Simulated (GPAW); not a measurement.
The system is Rh.

```
Rh
1.0
     2.73098    0.00000    0.00000
    -1.36549    2.36510    0.00000
     0.00000    0.00000    4.42849
Rh
2
Direct
  0.33333 0.66667 0.25000
  0.66667 0.33333 0.75000
```

This isn't the form of Rh at room conditions, which is fcc.

```yaml
Program: GPAW 26.7.0
Task: relaxation of cell and atoms
Functional: PBEsol
Dispersion: D3(BJ)+ATM
Potentials_or_basis: PAW data sets generated in the run's folder for this functional
Cutoff: 600 eV
Basis: pw
k_mesh: 8 × 8 × 5
Occupations: fermi-dirac, width 0.05 eV
Spin: no spin polarisation
```

At the start: pressure -16.1 GPa; volume 14.30 Å³/atom.

Q: How do energy, volume and symmetry change on relaxing?

A: Over 6 steps the energy falls by 47.8 meV/atom and the volume is 13.44 Å³/atom (-6.0 %); space group P6_3/mmc (No. 194, to 0.05 Å).

The path:
```tsv
step	energy change (eV)	largest force (eV/Å)	pressure (GPa)	volume (Å³)
1	0.0000	0.0000	-16.15	28.60
2	-0.0698	0.0000	-8.81	27.73
3	-0.0951	0.0000	1.10	26.78
4	-0.0955	0.0000	0.00	26.88
5	-0.0955	0.0000	-0.07	26.89
6	-0.0957	0.0000	-0.05	26.88
```

Final structure:
```yaml
crystal:
  lattice:
    - [2.68234, 0.00000, 0.00000]
    - [-1.34117, 2.32298, 0.00000]
    - [0.00000, 0.00000, 4.31470]
  atoms:
    - { symbol: Rh, position: [0.33333, 0.66667, 0.25000] }
    - { symbol: Rh, position: [0.66667, 0.33333, 0.75000] }
```

Caveat: the real-space grid changes only in steps as the cell moves; pairwise dispersion overbinds metals, which lowers pressure and volume.

The GPAW run behind this (2 atoms in its input) needed 62 s of wall time on one thread of Intel Xeon Platinum 8488C (Sapphire Rapids). The host was shared with other jobs, which can slow a run.
